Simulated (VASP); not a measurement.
# Al2O3 (C2/c) in VASP: single point with r2SCAN

Aim: the single point of Al2O3 with r2SCAN.

All numbers are computed with VASP 6.6.1; they aren't measurements. Logs are shortened: lines on timing, memory, paths and dates and some standing lists are left out, and cuts for length are marked.

## (1) The crystal as given

Symmetry: C2/c, No. 15, monoclinic system. Conventional cell: a = 8.867 Å, b = 5.740 Å, c = 5.146 Å, α = 90.00°, β = 115.17°, γ = 90.00°. Al (site symmetry 1) is surrounded by 5 O at 1.78 to 2.02 Å. O (site symmetry 1) has 3 Al at 1.78 to 1.89 Å as nearest neighbours. O (site symmetry 2) has 4 Al at 1.88 to 2.02 Å as nearest neighbours.

The cell comes from a database or a generator and needn't be the stable form of this composition.

## (2) Single point, r2SCAN

The input, POSCAR:

```
Al2O3
1.0
    4.4334771800     -2.8698963200      0.0000000000
    4.4334771800      2.8698963200      0.0000000000
   -2.1885524400      0.0000000000      4.6578565700
Al O
4 6
Direct
    0.0727490000      0.2579760000      0.5810430000
    0.9272510000      0.7420240000      0.4189570000
    0.2579760000      0.0727490000      0.0810430000
    0.7420240000      0.9272510000      0.9189570000
    0.1806220000      0.3926860000      0.3549530000
    0.0426420000      0.9573580000      0.2500000000
    0.6073140000      0.8193780000      0.1450470000
    0.8193780000      0.6073140000      0.6450470000
    0.9573580000      0.0426420000      0.7500000000
    0.3926860000      0.1806220000      0.8549530000
```

The input, INCAR.step1:

```
  PREC = Accurate
  ENCUT = 520
  ISMEAR = 0
  SIGMA = 0.01
  LREAL = False
  LASPH = True
  NELM = 100
  NBANDS = 35
  GGA = PE
  ALGO = Normal
  EDIFF = 1E-4
  LWAVE = True
  LCHARG = False
```

The input, INCAR.step2:

```
  PREC = Accurate
  ENCUT = 520
  EDIFF = 1E-7
  ISMEAR = 0
  SIGMA = 0.01
  LREAL = False
  LASPH = True
  NELM = 100
  ALGO = Normal
  ISIF = 2
  LWAVE = False
  LCHARG = True
  METAGGA = R2SCAN
  LMIXTAU = True
  LELF = True
  LVHAR = True
  NBANDS = 35
  ISTART = 1
```

The input, KPOINTS:

```
Automatic mesh
0
Gamma
  4 4 4
```

Potentials or basis: VASP PAW PBE potentials, release 64 (Al, O).

Started as:

```sh
$ cat potpaw_PBE.64/Al/POTCAR potpaw_PBE.64/O/POTCAR > POTCAR
$ cp INCAR.step1 INCAR
$ mpirun -np 1 vasp_std > vasp.out
$ cp INCAR.step2 INCAR
$ mpirun -np 1 vasp_std > vasp.out
```

OUTCAR:

```text
PREC = Accurate
   ENCUT = 520
   EDIFF = 1E-7
   ISMEAR = 0
   LREAL = False
   LASPH = True
   NELM = 100
   ISIF = 2
   METAGGA = R2SCAN
   ISTART = 1

 ion  position               nearest neighbor table
   1  0.073  0.258  0.581-  10 1.78   8 1.78   6 1.88   5 1.89   9 2.02   2 2.70   3 2.78   3 2.78
                             2 2.89   4 3.36   4 3.36
   2  0.927  0.742  0.419-   7 1.78   5 1.78   9 1.88   8 1.89   6 2.02   1 2.70   4 2.78   4 2.78
                             1 2.89   3 3.36   3 3.36
   3  0.258  0.073  0.081-   5 1.78   7 1.78   9 1.88  10 1.89   6 2.02   4 2.70   1 2.78   1 2.78
                             4 2.89   2 3.36   2 3.36
   4  0.742  0.927  0.919-   8 1.78  10 1.78   6 1.88   7 1.89   9 2.02   3 2.70   2 2.78   2 2.78
                             3 2.89   1 3.36   1 3.36
   5  0.181  0.393  0.355-   3 1.78   2 1.78   1 1.89
   6  0.043  0.957  0.250-   1 1.88   4 1.88   3 2.02   2 2.02
   7  0.607  0.819  0.145-   2 1.78   3 1.78   4 1.89
   8  0.819  0.607  0.645-   4 1.78   1 1.78   2 1.89
   9  0.957  0.043  0.750-   2 1.88   3 1.88   1 2.02   4 2.02
  10  0.393  0.181  0.855-   1 1.78   4 1.78   3 1.89

  LATTYP: Found a base centered monoclinic cell.
 ALAT       =     8.8669543600
 B/A-ratio  =     0.6473240311
 C/A-ratio  =     0.5804017455
 COS(beta)  =    -0.4252592552

  Lattice vectors:

 A1 = (   4.4334771800,  -2.8698963200,   0.0000000000)
 A2 = (   4.4334771800,   2.8698963200,   0.0000000000)
 A3 = (  -2.1885524400,   0.0000000000,   4.6578565700)

Analysis of symmetry for initial positions (statically):
=====================================================================
 Subroutine PRICEL returns:
 Original cell was already a primitive cell.

 Routine SETGRP: Setting up the symmetry group for a
 base centered monoclinic supercell.

 Subroutine GETGRP returns: Found  4 space group operations
 (whereof  2 operations were pure point group operations)
 out of a pool of  4 trial point group operations.

The static configuration has the point symmetry S_2 .
 The point group associated with its full space group is C_2h.

Analysis of symmetry for dynamics (positions and initial velocities):
=====================================================================
 Subroutine PRICEL returns:
 Original cell was already a primitive cell.

 Routine SETGRP: Setting up the symmetry group for a
 base centered monoclinic supercell.

[... 128 lines left out ...]
   POTIM  = 0.5000    time-step for ionic-motion
   TEBEG  =    0.0;   TEEND  =   0.0 temperature during run
   PSTRESS=    0.0 pullay stress
   NELECT =      48.0000    total number of electrons
   NUPDOWN=      -1.0000    fix difference up-down
   EMIN   =  10.00;   EMAX   =-10.00  energy-range for DOS
   EFERMI =   0.00;   METHOD = LEGACY
   ISMEAR =     0;   SIGMA  =   0.01  broadening in eV -4-tet -1-fermi 0-gaus
   EFERMI_NEDOS =   21; number of points for ismear=-14 and -15
   IALGO  =     38    algorithm
   IMIX   =      4    mixing-type and parameters
     AMIX     =   0.40;   BMIX     =  1.00
     AMIX_MAG =   1.60;   BMIX_MAG =  1.00
  volume/ion in A,a.u.               =      11.85        79.99
  Fermi-wavevector in a.u.,A,eV,Ry     =   1.211192  2.288821 19.959556  1.466986
  Thomas-Fermi vector in A             =   2.346715
   LORBIT       =      0    0 simple, 1 ext, 2 COOP (PROOUT), +10 PAW based schemes
   METAGGA = R2SCAN    functional components
   LHFCALC =     F    Hartree Fock is set to
   AEXX    =    0.0000 exact exchange contribution
   IVDW    =     0    specifies the selected vdW correction
   LEPSILON=     F    determine dielectric tensor
   LRPA    =     F    only Hartree local field effects (RPA)
 non-spin polarized calculation
 Gauss-broadening in eV      SIGMA  =   0.01
  energy-cutoff  :      520.00
  volume of cell :      118.53
 maximum number of plane-waves:      3210
   NGX = 19   NGY = 19   NGZ = 19

 number of electron      47.9999990 magnetization

 Free energy of the ion-electron system (eV)
  ---------------------------------------------------
  ext. energy  EPLUGINS =         0.00000000
  ---------------------------------------------------
  free energy    TOTEN  =       -94.77926319 eV

  energy without entropy =      -94.77926319  energy(sigma->0) =      -94.77926319

 E-fermi :   2.0688     XC(G=0): -10.0598

 val. band max:        2.0195070799   @ k =   0.0000   0.0000   0.0000
 cond. band min:       7.2682993096   @ k =   0.0000   0.0000   0.0000
 fundamental gap:      5.2487922297
 Fermi energy:         2.0687568739

 k-point     1 :       0.0000    0.0000    0.0000
  band No.  band energies     occupation
      1     -17.4634      2.00000
      2     -16.0034      2.00000
      3     -15.8139      2.00000
      4     -15.7002      2.00000
      5     -15.3748      2.00000
      6     -14.9832      2.00000
[... 901 lines left out ...]
     34      14.4469      0.00000
     35      15.1079      0.00000

------------------------ aborting loop because EDIFF is reached ----------------------------------------

  FORCE on cell =-STRESS in cart. coord.  units (eV):
  Direction    XX          YY          ZZ          XY          YZ          ZX
  --------------------------------------------------------------------------------------
  -------------------------------------------------------------------------------------
  Total       -3.5207770     -3.6482438     -3.4720435      0.0000000      0.0000000      0.3244379
  in kB      -47.5907232    -49.3137062    -46.9319872      0.0000000      0.0000000      4.3854616
  external PRESSURE =     -47.9454722 kB  Pullay stress =       0.0000000 kB

 VOLUME and BASIS-vectors are now :
 -----------------------------------------------------------------------------
  energy-cutoff  :      520.00
  volume of cell :      118.53
      direct lattice vectors                 reciprocal lattice vectors
     4.433477180 -2.869896320  0.000000000     0.112778296 -0.174222322  0.052990299
     4.433477180  2.869896320  0.000000000     0.112778296  0.174222322  0.052990299
    -2.188552440  0.000000000  4.657856570     0.000000000  0.000000000  0.214691025

 POSITION                                       TOTAL-FORCE (eV/Angst)
 -----------------------------------------------------------------------------------
      0.19462      0.53158      2.70641         0.023134     -0.061933     -0.006512
      6.48378     -0.53158      1.95144        -0.023134      0.061933      0.006512
      1.28889     -0.53158      0.37749         0.023134      0.061933     -0.006512
      5.38951      0.53158      4.28037        -0.023134     -0.061933      0.006512
      1.76491      0.60860      1.65332        -0.193790      0.125423     -0.074313
      3.88634      2.62514      1.16446        -0.000000      0.178714      0.000000
      6.00776      0.60860      0.67561         0.193790      0.125423      0.074313
      4.91349     -0.60860      3.00454         0.193790     -0.125423      0.074313
      2.79206     -2.62514      3.49339        -0.000000     -0.178714      0.000000
      0.67064     -0.60860      3.98225        -0.193790     -0.125423     -0.074313
 -----------------------------------------------------------------------------------
    total drift:                                0.000000     -0.000000     -0.000000

  FREE ENERGIE OF THE ION-ELECTRON SYSTEM (eV)
  ---------------------------------------------------
  free  energy   TOTEN  =       -94.7792631932 eV

  energy  without entropy=      -94.7792631932  energy(sigma->0) =      -94.77926319
```

OUTCAR.step1:

```text
PREC = Accurate
   ENCUT = 520
   ISMEAR = 0
   LREAL = False
   LASPH = True
[... 1170 lines left out ...]
      6.00776      0.60860      0.67561        -0.022203      0.038313      0.029678
      4.91349     -0.60860      3.00454        -0.022203     -0.038313      0.029678
      2.79206     -2.62514      3.49339        -0.000000     -0.020646      0.000000
      0.67064     -0.60860      3.98225         0.022203     -0.038313     -0.029678
 -----------------------------------------------------------------------------------
    total drift:                                0.000000     -0.000000     -0.000000

  FREE ENERGIE OF THE ION-ELECTRON SYSTEM (eV)
  ---------------------------------------------------
  free  energy   TOTEN  =       -73.8527623730 eV

  energy  without entropy=      -73.8527623730  energy(sigma->0) =      -73.85276237
```

OSZICAR.step1:

```text
N       E                     dE             d eps       ncg     rms          rms(c)
DAV:   1     0.248899090930E+03    0.24890E+03   -0.24202E+04  1680   0.126E+03
DAV:   2    -0.665223533238E+02   -0.31542E+03   -0.30368E+03  2191   0.281E+02
DAV:   3    -0.839565687560E+02   -0.17434E+02   -0.17355E+02  2144   0.691E+01
DAV:   4    -0.841434137289E+02   -0.18684E+00   -0.18669E+00  2032   0.810E+00
DAV:   5    -0.841463100678E+02   -0.28963E-02   -0.28957E-02  2132   0.100E+00    0.190E+01
DAV:   6    -0.739047461138E+02    0.10242E+02   -0.37056E+01  1981   0.318E+01    0.673E+00
DAV:   7    -0.738648274076E+02    0.39919E-01   -0.86801E-01  1954   0.484E+00    0.359E+00
DAV:   8    -0.738404582001E+02    0.24369E-01   -0.13936E-01  2114   0.271E+00    0.798E-01
DAV:   9    -0.738492650184E+02   -0.88068E-02   -0.27109E-02  2008   0.106E+00    0.326E-01
DAV:  10    -0.738522897083E+02   -0.30247E-02   -0.57678E-03  1885   0.426E-01    0.177E-01
DAV:  11    -0.738526814364E+02   -0.39173E-03   -0.15420E-03  1922   0.310E-01    0.603E-02
DAV:  12    -0.738527623730E+02   -0.80937E-04   -0.32227E-04  1770   0.120E-01
   1 F= -.73852762E+02 E0= -.73852762E+02  d E =-.110786E-29
```

Run time: 10 min. Hardware: 1 thread of AMD EPYC 7R43 (Zen 3), shared host; peak memory 0.25 GiB.

Results:

- Free energy: -94.7793 eV
- Pressure: -4.8 GPa
- Largest force: 0.243 eV/Å
- Band gap on the k mesh: 5.25 eV, direct

Forces on the atoms (eV/Å):
```
Al   0.023 -0.062 -0.007
Al  -0.023  0.062  0.007
Al   0.023  0.062 -0.007
Al  -0.023 -0.062  0.007
O   -0.194  0.125 -0.074
O    0.000  0.179  0.000
O    0.194  0.125  0.074
O    0.194 -0.125  0.074
O    0.000 -0.179  0.000
O   -0.194 -0.125 -0.074
```

Stress tensor (GPa, compression positive):
```
-4.76  0.00  0.44
 0.00 -4.93  0.00
 0.44  0.00 -4.69
```

Caveat: the PAW data sets were made with another functional, which shifts forces and pressure a little. r2SCAN opens gaps a little over a GGA but as a rule still falls short of measured ones.
